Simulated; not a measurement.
# SiO₂: ¹⁷O NMR of the central transition

Cell: a COD entry (perhaps calculated rather than measured), ions relaxed with PBE at fixed cell.

```cif
data_SiO2
_symmetry_space_group_name_H-M 'Ima2'
_symmetry_Int_Tables_number 46
_cell_length_a 10.2170
_cell_length_b 7.9579
_cell_length_c 4.9565
_cell_angle_alpha 90.000
_cell_angle_beta 90.000
_cell_angle_gamma 90.000
loop_
_atom_site_label
_atom_site_type_symbol
_atom_site_symmetry_multiplicity
_atom_site_Wyckoff_symbol
_atom_site_fract_x
_atom_site_fract_y
_atom_site_fract_z
Si Si 8 c 0.8972 0.3580 0.5002
O5 O 8 c 0.9194 0.1911 0.3153
O9 O 4 b 0.7500 0.4317 0.4544
O11 O 4 a 0.5000 0.0000 0.9093
```

One atom of each set is listed; the run and its k-mesh use a cell of 12 atoms with edges of 6.93, 6.93, 6.93 Å.

All values are calculated (DFT, PBE, plane waves and PAW, scalar-relativistic, 420 eV cutoff, Γ-centred 5×5×5 k-points, Fermi–Dirac smearing 0.02 eV), not measured.

¹⁷O has I = 5/2 and Q = -25.58 mb (Pyykkö 2018); at 28.2 T its Larmor frequency is ν₀ = 162.8 MHz. Only the quadrupole interaction is simulated: positions count from each site's isotropic chemical shift, and J coupling is left out, as are shift anisotropy and dipolar coupling, which fast spinning averages.

**Question.** What does the ¹⁷O spectrum (fast magic-angle spinning) show for each site?

**Answer.** 

```csv
site,first shell,C_Q (MHz),η,P_Q (MHz),δ_QIS (ppm),breadth (kHz)
O5,"2 Si at 1.63 Å, angle 136°",-5.48,0.32,5.57,-7.02,2.63
O9,"2 Si at 1.63 Å, angle 135°",-5.33,0.35,5.44,-6.69,2.51
O11,"2 Si at 1.61 Å, angle 147°",-5.87,0.17,5.90,-7.89,2.89
```

δ_QIS = −(ν_Q²/30ν₀²)[I(I+1) − 3/4](1 + η²/3) × 10⁶ ppm with ν_Q = 3|C_Q|/[2I(2I−1)]; it falls as 1/B₀² in ppm, and the breadth as 1/B₀ in kHz.

At O5, O9 and O11 V_zz runs parallel to the line that joins its two neighbours (within 1°) in each case.

Time and hardware: the run behind this (12 atoms in its input) took 59 s (wall time) on one thread of Arm Neoverse V2. The command was `dft run input.yaml --threads 1 --pin off --max-ram 2560MiB --backend cpu --events-out ev --progress --plain --runs-dir out`. The host was shared with other jobs. The program was a development build.
